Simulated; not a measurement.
Input and command of a plane-wave DFT calculation:

```yaml
crystal:
  lattice:
    - [3.3229312043, 0.0, 0.0]
    - [-1.6614656021, 2.8777428379, 0.0]
    - [0.0, 0.0, 7.0994542946]
  atoms:
    - { symbol: Ta, position: [0.0, 0.0, 0.0] }
    - { symbol: Se, position: [0.3333333333, 0.6666666667, 0.2405572632] }
    - { symbol: Se, position: [0.3333333333, 0.6666666667, 0.7594427368] }
basis:
  ecutwfc: 420
kpoints:
  mp_grid: { grid: [6, 6, 4] }
hamiltonian:
  xc: pbe
  dispersion: d3bj
scf:
  occupations: { method: gaussian, width: 0.1 }
output:
  forces: true
  stress: true
  eigenvalues: true
```

```bash
dft run input.yaml --threads 1 --pin off --max-ram 2560MiB --backend cpu --events-out ev --progress --plain --runs-dir out
```

Processor: Intel(R) Xeon(R) 6975P-C (Granite Rapids), 1 thread, on a host shared with other jobs.

Question: How long does it run, and how much memory does it take?

Answer: About 1.7 s on 1 thread of Intel(R) Xeon(R) 6975P-C (Granite Rapids) (shared host), peak memory 0.38 GiB. It solves 27 bands at 21 k points (the mesh reduced by the symmetry that the task leaves, which can be less than the crystal's) with about 1343 plane waves, in 7 SCF iterations.
